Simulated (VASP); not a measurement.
A run of VASP 6.6.1:

The input INCAR:

```
PREC = Accurate
ENCUT = 520
EDIFF = 1E-8
ISMEAR = -1
SIGMA = 0.02
LREAL = Auto
LASPH = True
NELM = 100
ALGO = Fast
ISIF = 2
LWAVE = False
LCHARG = False
GGA = PS
LEFG = True
NBANDS = 88
```

The input KPOINTS:

```
regular mesh
0
Gamma
  4 3 4
```

Contents of POSCAR:

```
NaTaO3
1.0
    5.5212000000      0.0000000000      0.0000000000
    0.0000000000      7.7890000000      0.0000000000
    0.0000000000      0.0000000000      5.4768000000
Na Ta O
4 4 12
Direct
    0.5180000000      0.2500000000      0.0023000000
    0.4820000000      0.7500000000      0.9977000000
    0.9820000000      0.7500000000      0.5023000000
    0.0180000000      0.2500000000      0.4977000000
    0.0000000000      0.0000000000      0.0000000000
    0.0000000000      0.5000000000      0.0000000000
    0.5000000000      0.0000000000      0.5000000000
    0.5000000000      0.5000000000      0.5000000000
    0.9899000000      0.2500000000      0.9384000000
    0.0101000000      0.7500000000      0.0616000000
    0.5101000000      0.7500000000      0.4384000000
    0.4899000000      0.2500000000      0.5616000000
    0.2845000000      0.0310000000      0.2143000000
    0.7155000000      0.5310000000      0.7857000000
    0.2155000000      0.9690000000      0.7143000000
    0.7845000000      0.4690000000      0.2857000000
    0.7155000000      0.9690000000      0.7857000000
    0.2845000000      0.4690000000      0.2143000000
    0.7845000000      0.0310000000      0.2857000000
    0.2155000000      0.5310000000      0.7143000000
```

Potentials or basis: VASP PAW PBE potentials, release 64 (Na_pv, Ta_pv, O).

Launch:

```sh
$ cat potpaw_PBE.64/Na_pv/POTCAR potpaw_PBE.64/Ta_pv/POTCAR potpaw_PBE.64/O/POTCAR > POTCAR
$ mpirun -np 1 vasp_std > vasp.out
```

Hardware: 1 thread of Intel(R) Xeon(R) Platinum 8488C (Sapphire Rapids) (shared host).

**Question.** How long does it take, and how much memory?

**Answer.** Wall time 12 min on 1 thread of Intel(R) Xeon(R) Platinum 8488C (Sapphire Rapids) (shared host), peak memory 0.46 GiB. Counts: scf iterations 21, k points 18.
